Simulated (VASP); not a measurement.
CuO (Tenorite):

```
Cu O
1.0
     2.34465   -1.71340    0.00000
     2.34465    1.71340    0.00000
    -0.86055    0.00000    5.05944
Cu O
2 2
Direct
  0.49680 0.00320 0.50000
  0.00320 0.49680 0.00000
  0.40560 0.57140 0.75370
  0.57140 0.40560 0.25370
```

* Program: VASP 6.6.1
* Task: relaxation of cell and atoms
* Functional: r2SCAN
* Potentials or basis: VASP PAW PBE potentials, release 64 (Cu, O)
* Cutoff: 600 eV
* k mesh: 8 × 8 × 4
* Occupations: fermi-dirac, width 0.05 eV
* Spin: no spin polarisation

At the start: pressure -0.5 GPa; volume 10.16 Å³/atom.

Q: How do energy, volume and symmetry change on relaxing?

A: Over 43 steps the energy falls by 37.5 meV/atom and the volume is 10.76 Å³/atom (+5.8 %); space group Cccm (No. 66, to 0.05 Å).

Step by step:
| step | energy change (eV) | largest force (eV/Å) | pressure (GPa) | volume (Å³) |
| --- | --- | --- | --- | --- |
| 1 | 0.0000 | 0.7633 | -0.54 | 40.65 |
| 3 | -0.0524 | 0.1627 | 0.07 | 40.46 |
| 5 | -0.0671 | 0.0472 | 2.03 | 40.52 |
| 7 | -0.0703 | 0.0857 | 3.48 | 40.56 |
| 9 | -0.0756 | 0.0902 | 2.94 | 40.78 |
| 11 | -0.0920 | 0.1209 | 0.89 | 41.77 |
| 13 | -0.0959 | 0.1550 | -0.54 | 42.48 |
| 15 | -0.1175 | 0.0845 | -1.51 | 42.92 |
| 17 | -0.1344 | 0.2445 | -1.59 | 43.27 |
| 19 | -0.1438 | 0.1493 | 0.32 | 42.88 |
| 21 | -0.1459 | 0.1098 | 0.02 | 42.94 |
| 23 | -0.1471 | 0.0141 | -0.07 | 42.97 |
| 25 | -0.1477 | 0.0361 | 0.49 | 42.90 |
| 27 | -0.1480 | 0.0394 | 0.23 | 42.96 |
| 29 | -0.1483 | 0.0495 | -0.26 | 43.08 |
| 31 | -0.1490 | 0.0404 | -0.10 | 43.06 |
| 33 | -0.1493 | 0.0608 | -0.01 | 43.04 |
| 35 | -0.1498 | 0.0104 | -0.08 | 43.01 |
| 37 | -0.1498 | 0.0088 | 0.22 | 42.97 |
| 39 | -0.1498 | 0.0068 | -0.01 | 42.99 |
| 41 | -0.1498 | 0.0073 | -0.06 | 43.01 |
| 43 | -0.1498 | 0.0037 | 0.01 | 43.02 |

Final structure:
```yaml
crystal:
  lattice:
    - [2.09629, -1.98914, 0.16058]
    - [2.09629, 1.98914, 0.16058]
    - [-0.41434, 0.00000, 5.12712]
  atoms:
    - { symbol: Cu, position: [0.49404, 0.99420, 0.50187] }
    - { symbol: Cu, position: [0.99420, 0.49404, 0.00187] }
    - { symbol: O, position: [0.49307, 0.49570, 0.75183] }
    - { symbol: O, position: [0.49570, 0.49307, 0.25183] }
```

Caveat: the PAW data sets were made with another functional, which shifts forces and pressure a little; the run has no spin polarisation.

The r2SCAN cell relaxation behind this (4 atoms in its input) took 28 min on 2 MPI ranks of Intel Xeon 6975P-C (Granite Rapids). Command: `mpirun -np 2 vasp_std > vasp.out`. The host was shared, so the time is rough.
